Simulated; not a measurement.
# GaGeTe (R-3m) in the unnamed code: band structure with HSE06

Aim: the band structure of GaGeTe with HSE06.

All numbers are computed with the unnamed code; they aren't measurements. Logs are shortened: lines on timing, memory, paths and dates and some standing lists are left out, and cuts for length are marked.

### Step 1. Starting point

The structure is trigonal, space group R-3m (No. 166). The conventional cell has a = 4.072 Å, b = 4.072 Å, c = 36.015 Å, α = 90.00°, β = 90.00°, γ = 120.00°. Around Te (site symmetry 3m) lie 3 Ga at 2.67 Å. Ge (site symmetry 3m) has 1 Ga at 2.44 Å and 3 Ge at 2.48 Å as nearest neighbours. Around Ga (site symmetry 3m) lie 1 Ge at 2.44 Å and 3 Te at 2.67 Å.

The cell is a database's computed one.

### Step 2. Band structure, HSE06

input

```
crystal:
  lattice:
    - [2.0360825463, 1.1755328062, 12.0049082522]
    - [-2.0360825463, 1.1755328062, 12.0049082522]
    - [0.0, -2.3510656124, 12.0049082522]
  atoms:
    - { symbol: Te, position: [0.88636525, 0.88636525, 0.88636525] }
    - { symbol: Te, position: [0.11363475, 0.11363475, 0.11363475] }
    - { symbol: Ge, position: [0.67776313, 0.67776313, 0.67776313] }
    - { symbol: Ge, position: [0.32223687, 0.32223687, 0.32223687] }
    - { symbol: Ga, position: [0.74540703, 0.74540703, 0.74540703] }
    - { symbol: Ga, position: [0.25459297, 0.25459297, 0.25459297] }
hamiltonian:
  xc: hse06
  pseudopotentials: { kind: paw }
kpoints:
  mp_grid: { grid: [6, 6, 6] }
  band_path:
    path:
      - [[0.0, 0.0, 0.0], [0.5, 0.0, 0.0], [0.5, 0.1730590168, -0.1730590168]]
      - [[0.8269409832, 0.5, 0.1730590168], [0.5, 0.5, 0.5], [0.0, 0.0, 0.0], [0.3365295084, 0.0, -0.3365295084]]
      - [[0.6634704916, 0.3365295084, 0.0], [0.5, 0.5, 0.0], [0.6634704916, 0.6634704916, 0.1730590168], [0.5, 0.5, 0.5]]
      - [[0.5, 0.0, 0.0], [0.8269409832, 0.3365295084, 0.3365295084]]
    npoints: 4
scf:
  occupations: { method: fermi_dirac, width: 0.05 }
  n_extra_bands: 15
output:
  forces: true
  stress: true
  eigenvalues: true
  fatbands: false
```

Potentials or basis: unnamed-code PAW.

Output:

```text
Warning: output.stress: scf.convergence.dr2_threshold = 1e-7 eV (the SCF's general default) is looser than the 6e-10 eV advised for a printed stress (1e-10 eV for each atom of the cell: 6). What an SCF threshold leaves in a stress goes as its square root, and in the free energy as the threshold itself, and one threshold admits the most on a small cell: of the crystals measured, under no hybrid functional and no lock of the moments, on runs that ended without the residual-converged pass, on stresses that held no estimate of that error, the worst erred by over 100 MPa in a component at 1e-7 eV an atom and by under 5 at 1e-10. Set scf.convergence.dr2_threshold to 6e-10 eV or tighter. The threshold is an SCF's pass mark: one that does not reach it within its budget of iterations ends unconverged, or closes short of it on a stop that the run arms, and scf.convergence.dr2_threshold's page says what that costs each kind of run
Warning: output.stress: scf.exx.energy_threshold = 1e-6 eV is looser than the 6e-8 eV advised for a stress under a hybrid functional (1e-8 eV for each atom of the cell: 6). Every SCF of the exchange loop can meet its threshold on dr2 while the loop round them stops early: no threshold on dr2 bounds what that leaves in the stress. Set scf.exx.energy_threshold to 6e-8 eV or tighter. The threshold is the loop's pass mark: a loop that does not reach it within its budget of cycles ends unconverged, and scf.exx.energy_threshold's page has the law
basis.fft_grid_basis auto: the FFT boxes are laid along the combinations [[1, 0, -1], [0, 1, -1], [0, 0, 1]] of the cell's own vectors, 4.072, 4.072 and 12.233 Å long. The dense box has 30×30×90 points. Along the cell's own vectors, as sized, it would have 90×90×90, 9.00 times as many. Of the 12 symmetry operations that the crystal satisfies within crystal.symmetry.tolerance (time reversal apart; of a slab, those that keep its plane) the dense box along the cell's own vectors carries 12, and the one as laid loses 8 of those. basis.fft_grid_basis: typed keeps the cell's own vectors: state it where this run's energies or levels are differenced outside the engine with another run's, or held beside a run that keeps those vectors.
scf.n_extra_bands = 15 over 43 filled bands (N_el = 86.0): the run solves 58 bands
GPUs: using 1 of 1 available (devices: 1).
Engine: dft, x86_64-unknown-linux-gnu
Pseudopotentials: kind: paw
Pseudopotential: Te, paw, valence charge 16, recommended cutoff 420 eV (normal), Te.paw
Pseudopotential: Ge, paw, valence charge 14, recommended cutoff 420 eV (normal), Ge.paw
Pseudopotential: Ga, paw, valence charge 13, recommended cutoff 420 eV (normal), Ga.paw
Functional definition: HSE06
  parameter a = 0.25
  parameter omega = 0.11/bohr
  exchange = pbe_x - a*pbe_x_sr(omega) + a*exact_x_sr(omega)
  correlation = pbe_c
device memory: the entry about to start is reckoned to put 3.1 GiB on a device that reports 49.7 GiB free (of which the cap on the GPU budget leaves the run 18.0 GiB)
GPU FFT provider: cuFFT
GPU libraries: cuBLAS 13.8.2, cuFFT 12.4.0, cuSOLVER 12.3.4
Crystal: 6 atoms, lattice volume = 172.401 Å³
Basis set: ecut = 420 eV, 3383 PW (Γ), FFT grids on a1−a3, a2−a3, a3, exchange–correlation on 60×60×180 points (8 copies of the dense FFT grid, shifted against one another)
Bands: 58, of which v1, the nominal top of the filled ones, is band 43 counted from 1 (42 counted from 0)
Symmetry: 12 space group operations
Space group: R-3m (ITA 166), of the structure as read, at distance tolerance 5.6e-5 Å
k-points: 32 of 216
Non-local potential: Te, projectors of the file, l = 0: 2, l = 1: 2, l = 2: 2, l = 3: 2
Non-local potential: Ge, projectors of the file, l = 0: 2, l = 1: 2, l = 2: 3, l = 3: 1
Non-local potential: Ga, projectors of the file, l = 0: 2, l = 1: 2, l = 2: 3, l = 3: 1
PAW form: soft (Blöchl's): semilocal exchange-correlation on the pseudo side does not see the compensation charge
PAW frozen core: Te, regenerated for the run's functional, and the local potential with it (the file was generated under x = pbe(κ = 0.804, μ = 0.2195149727645171), c = pbe(β = 0.06672455060314922))
PAW frozen core: Ge, regenerated for the run's functional, and the local potential with it (the file was generated under x = pbe(κ = 0.804, μ = 0.2195149727645171), c = pbe(β = 0.06672455060314922))
PAW frozen core: Ga, regenerated for the run's functional, and the local potential with it (the file was generated under x = pbe(κ = 0.804, μ = 0.2195149727645171), c = pbe(β = 0.06672455060314922))
PAW one-centre angular grid: Te, 590 points (default); XC on 64 Gauss nodes
PAW one-centre angular grid: Ge, 590 points (default); XC on 64 Gauss nodes
PAW one-centre angular grid: Ga, 590 points (default); XC on 64 Gauss nodes
Initial density: superposition of atomic densities (neutral atoms: chi_scale 0, normalization atom), corrected by the library's trained network
Initial wavefunctions: pseudopotential atomic-orbital guess
GPU buffer pool allocated for 81000 grid points (all kernels)
GPU transforms: local potential and band sums: pruned to the plane-wave sphere, on 27×27×81
Functional: x = pbe(κ = 0.804, μ = 0.2195149727645171), c = pbe(β = 0.06672455060314922), warm-up for x = pbe(κ = 0.804, μ = 0.2195149727645171) + 0.25 (exact − pbe) at short range (hse, ω = 0.20786987370883472 Å⁻¹), c = pbe(β = 0.06672455060314922); HSE06 as pw.x's `hse` composes it (authors' and Libxc's form: `xc: wpbeh`)
SCF iter   1: F=—  HF=-30117.339011 eV  |F-HF|=—  |Δ(HF+E_count)|=         —  Δρ=1.71e-3  dr2=1.08e-2  ethr=1.77e-3  ⟨swp⟩=10.0  Hψ=7756  notcnv=2
preconditioner: auto → none  [insulator: Δε(μ)=0.323 eV  Ē_g=14.497 eV  σ=0.050 eV  W_gap=0.92  n_scr=44 (ndim 8)  ℏωp=19.2 eV  f_vac=0.118  D(μ)=0.02/eV (n_scr^D=0)]
[... 36 lines left out ...]
hybrid outer 1: dexx = +2.897e-2 eV, tail = 1.97e-4 eV
GPU FFT provider: cuFFT
GPU libraries: cuBLAS 13.8.2, cuFFT 12.4.0, cuSOLVER 12.3.4
GPU buffer pool allocated for 81000 grid points (all kernels)
GPU transforms: local potential and band sums: pruned to the plane-wave sphere, on 27×27×81
Exchange kernel: α = 0.2500, screened, ω = 0.2079 Å⁻¹, Wigner–Seitz truncation, v(0) = 1046.8155 eV·Å³, q-mesh 6×6×6, nearest image of the exchange supercell L = 24.43 Å, pair-density grid 24×24×81, without the augmentation charges, whose exchange is taken in its separable form by FFT convolution over the k-point mesh (the finest that the files' search goes to), smooth part of the exact exchange by density-matrix convolution in up to 19.77 GiB of GPU memory as planned if the GPU has room (build and FFT work areas not counted)
Frozen-core exchange: fock
SCF iter   1: F=—  HF=-30129.110120 eV  |F-HF|=—  |Δ(HF+E_count)|=         —  Δρ=5.57e-5  dr2=3.14e-6  ethr=1.15e-6  ⟨swp⟩=5.9  Hψ=4145  notcnv=0
preconditioner: auto → none  [insulator: Δε(μ)=0.952 eV  Ē_g=16.730 eV  σ=0.050 eV  W_gap=1.00  n_scr=44 (ndim 8)  ℏωp=19.2 eV  f_vac=0.114  D(μ)=0.00/eV (n_scr^D=0)]
SCF iter   2: F=—  HF=-30129.110123 eV  |F-HF|=—  |Δ(HF+E_count)|=   3.44e-6  Δρ=2.42e-5  dr2=9.82e-7  ethr=3.25e-9  ⟨swp⟩=4.9  Hψ=5815  notcnv=0  defer=1
SCF iter   3: F=—  HF=-30129.110123 eV  |F-HF|=—  |Δ(HF+E_count)|=   2.61e-7  Δρ=1.26e-5  dr2=1.49e-7  ethr=9.88e-10  ⟨swp⟩=3.0  Hψ=3582  notcnv=0
SCF iter   4: F=—  HF=-30129.110123 eV  |F-HF|=—  |Δ(HF+E_count)|=   1.67e-7  Δρ=2.27e-6  dr2=1.38e-8  ethr=1.59e-10  ⟨swp⟩=5.4  Hψ=5171  notcnv=0  defer=15
SCF iter   5: F=—  HF=-30129.110123 eV  |F-HF|=—  |Δ(HF+E_count)|=   1.24e-8  Δρ=8.33e-7  dr2=3.19e-9  ethr=1.48e-11  ⟨swp⟩=4.2  Hψ=5209  notcnv=0  defer=1
SCF iter   6: F=—  HF=-30129.110123 eV  |F-HF|=—  |Δ(HF+E_count)|=   1.00e-9  Δρ=2.53e-7  dr2=1.92e-10  ethr=2.53e-12  ⟨swp⟩=3.1  Hψ=4220  notcnv=0
SCF iter   7: F=-30129.110123 eV  HF=-30129.110123 eV  |F-HF|=1.20e-10  |Δ(HF+E_count)|=   1.78e-9  Δρ=1.90e-7  dr2=7.67e-11  ethr=1.00e-12  ⟨swp⟩=3.1  Hψ=4159  notcnv=0
SCF 3 converged in 7 iterations: F = -30129.110123 eV  dr2 = 7.67e-11
  Residual-converged pass: ⟨swp⟩=3.1  Hψ=4085  notcnv=0  max |occ|·‖R‖ = 2.6e-7 eV (tolerance 2.7e-7 eV)  dr2=7.90e-11  dr2_onsite=1.01e-10  max |Δocc| = 7.1e-15
hybrid outer 2: dexx = +2.416e-6 eV, tail = 6.33e-8 eV, Δε = 3.07e-3 eV (about 8.99e-5 eV left of the loop's levels), ΔF = 4.11e-3 eV/Å (tail 8.42e-4)
device memory: the entry about to start is reckoned to put 1.5 GiB on a device that reports 53.4 GiB free (of which the cap on the GPU budget leaves the run 18.0 GiB)
NSCF: frozen V_eff on 40 k-points, pencils in batches of 32, up to order 256
hybrid SCF converged: 2 outer / 15 inner (+10 warm-up), last move |dexx| = 2.42e-6 eV, tail = 6.33e-8 eV
Stability not checked: this state was not tested for a lower state beside it, because the functional holds exact exchange (a hybrid, or Hartree-Fock), whose exchange loop this test does not read (fock_operator; see scf.lower_state_search)
Free energy (F): -30129.110123 eV
Frozen-core exchange: fock
Harris-Foulkes:  -30129.110123 eV  (|F-HF|=1.20e-10)
Internal energy: -30129.110122 eV  (E = F + TS)
E sigma→0 (E₀):  -30129.110122 eV
Entropy (-TS):   -0.000001 eV (-0.000 meV/atom)
Fermi energy:    7.421608 eV
--- Per-component energies (eV) ---
  E_band       = -1252.379489
  E_kinetic    = 809.730953
  E_local      = -13412.470885  (includes V_loc(G=0)·N_el)
  E_nonlocal   = 1067.310390
  E_hartree    = 6585.521064
  E_xc         = -432.070873
  E_vxc        = -363.009519  (∫ρ·V_xc dr)
  E_exx        = -295.375016  (= α·E_x^exact, valence–valence)
  E_paw        = -17167.085147  (= ΣΔE_a)
  E_vpaw       = -1934.233775  (= ΣTr[D̂ρ^β])
  E_aug_tail   = 0.000016  (compensation charges beyond the density's cutoff)
  E_ewald      = -7283.802950
  E_core_change = -0.867674  (= ΣΔE_core)
  E_smearing   = -0.000001  (= −TS)
  E_closure    = 0.000000  (closes the sum)
  Σ components = -30129.110123   (vs F -30129.110123, Δ=0.00e0)
--- Forces (eV/Å), atoms counted from 1 ---
  atom   1  Te     0.00000000     0.00000000     0.03379001
  atom   2  Te     0.00000000    -0.00000000    -0.03379001
  atom   3  Ge     0.00000000     0.00000000    -0.05039580
  atom   4  Ge     0.00000000    -0.00000000     0.05039580
  atom   5  Ga     0.00000000    -0.00000000     0.07408518
  atom   6  Ga     0.00000000     0.00000000    -0.07408518
  max |Σ_I F_I| component: 1.16e-18 eV/Å
--- Stress (GPa, compression-positive) ---
        0.064192       0.000000      -0.000000
        0.000000       0.064192      -0.000000
       -0.000000      -0.000000       0.386048
  P = ⅓ Tr σ = 0.1715 GPa (1.715 kbar)
--- Band table (eV; the first three rows and the last of 32) ---
  k-point 0: bands = ["-32.4428", "-32.4428", "-32.4427", "-32.4427", "-32.3811", "-32.3811", "-32.3807", "-32.3807", "-32.3585", "-32.3583", "-20.7862", "-20.7862", "-20.7214", "-20.7214", "-20.6772", "-20.6516", "-20.5663", "-20.5663", "-20.5452", "-20.5452", "-11.0173", "-11.0173", "-11.0172", "-11.0172", "-10.9832", "-10.9777", "-10.9466", "-10.9466", "-10.9464", "-10.9464", "-6.8932", "-6.6766", "-5.5850", "-0.4679", "1.1408", "4.1976", "5.5879", "5.5879", "5.7482", "5.7482", "5.9586", "6.2986", "6.2986", "8.0621", "8.9151", "9.2573", "10.3305", "10.3305", "11.3575", "11.3575", "11.7365", "11.7365", "12.6290", "12.6508", "15.1681", "15.2276", "15.5007", "15.6562"]
  k-point 1: bands = ["-32.4427", "-32.4427", "-32.4418", "-32.4418", "-32.3813", "-32.3811", "-32.3810", "-32.3808", "-32.3580", "-32.3578", "-20.7940", "-20.7892", "-20.7149", "-20.7066", "-20.6828", "-20.6444", "-20.5822", "-20.5786", "-20.5381", "-20.5339", "-11.0284", "-11.0283", "-11.0126", "-11.0125", "-10.9777", "-10.9729", "-10.9506", "-10.9504", "-10.9473", "-10.9470", "-6.6025", "-6.4011", "-5.2785", "-0.4749", "1.2320", "3.1928", "3.8371", "4.0182", "5.0821", "5.2020", "5.2521", "5.8714", "6.1625", "9.0348", "9.4620", "9.8471", "10.4256", "10.9378", "11.6122", "11.8362", "11.9700", "12.6130", "12.8203", "13.4024", "14.0150", "14.5332", "15.2141", "15.3416"]
  k-point 2: bands = ["-32.4427", "-32.4426", "-32.4400", "-32.4400", "-32.3819", "-32.3816", "-32.3813", "-32.3809", "-32.3570", "-32.3569", "-20.8033", "-20.7853", "-20.7214", "-20.6954", "-20.6824", "-20.6187", "-20.6025", "-20.5853", "-20.5423", "-20.5235", "-11.0487", "-11.0485", "-11.0035", "-11.0034", "-10.9692", "-10.9659", "-10.9572", "-10.9568", "-10.9484", "-10.9481", "-5.8496", "-5.7058", "-4.4369", "-1.0861", "0.4511", "0.9069", "2.8291", "3.1195", "4.3523", "4.5132", "4.6179", "5.2008", "5.6931", "8.4402", "8.8976", "9.3552", "9.7288", "11.3270", "11.3980", "12.2376", "12.8173", "13.4029", "14.6738", "14.7377", "14.7980", "15.1499", "15.8133", "16.0625"]
  k-point 31: bands = ["-32.4428", "-32.4428", "-32.4427", "-32.4427", "-32.3810", "-32.3810", "-32.3807", "-32.3807", "-32.3585", "-32.3583", "-20.7862", "-20.7862", "-20.7214", "-20.7214", "-20.6771", "-20.6516", "-20.5663", "-20.5663", "-20.5452", "-20.5452", "-11.0173", "-11.0173", "-11.0172", "-11.0172", "-10.9832", "-10.9777", "-10.9466", "-10.9466", "-10.9464", "-10.9464", "-6.8043", "-6.7856", "-5.5545", "-0.6485", "1.7079", "3.2973", "5.6514", "5.6514", "5.6698", "5.6698", "6.3152", "6.3152", "6.9580", "7.9106", "8.5143", "9.2541", "10.3448", "10.3448", "11.2840", "11.2840", "11.7815", "11.7815", "12.2528", "13.5293", "14.3478", "15.2806", "15.4956", "15.6103"]
```

Run time: 11 min. Hardware: 1 × NVIDIA H100 80GB HBM3 with 2 threads of AMD EPYC 7R13 (Zen 3), shared host; peak memory 9.7 GiB.

Results:

```yaml
Free_energy: -30129.1101 eV
Pressure: 0.2 GPa
Largest_force: 0.074 eV/Å
Band_gap_on_the_k_mesh: 0.95 eV, direct
Band_gap_along_the_path: 0.95 eV, direct
```

Forces in eV/Å, atoms in the order of the input:
```
Te   0.000  0.000  0.034
Te   0.000  0.000 -0.034
Ge   0.000  0.000 -0.050
Ge   0.000  0.000  0.050
Ga   0.000  0.000  0.074
Ga   0.000  0.000 -0.074
```

Levels at the corners of the path, in eV from the valence-band top:
```csv
point,band 41,band 42,band 43,band 44,band 45,band 46
Γ,-1.00,-0.66,-0.66,1.10,1.96,2.30
L,-2.74,-2.03,-1.86,1.58,1.75,1.87
B1,-2.73,-2.54,-2.32,2.14,2.34,3.29
B,-2.73,-2.54,-2.32,2.14,2.34,3.29
Z,-0.64,-0.64,0.00,0.95,1.56,2.30
Γ,-1.00,-0.66,-0.66,1.10,1.96,2.30
X,-2.81,-2.53,-2.33,2.13,2.33,3.44
Q,-2.81,-2.53,-2.33,2.13,2.33,3.44
F,-2.63,-2.09,-1.65,1.17,1.76,1.84
P1,-2.65,-2.07,-1.71,1.25,1.82,1.86
Z,-0.64,-0.64,0.00,0.95,1.56,2.30
L,-2.74,-2.03,-1.86,1.58,1.75,1.87
P,-2.65,-2.07,-1.71,1.25,1.82,1.86
```

Caveat: spin-orbit coupling is left out, which moves the levels of the heavy elements; the PAW data sets come from PBE, with cores solved anew for the run's functional, which leaves a small shift of forces and pressure; the thresholds are loose for stress.
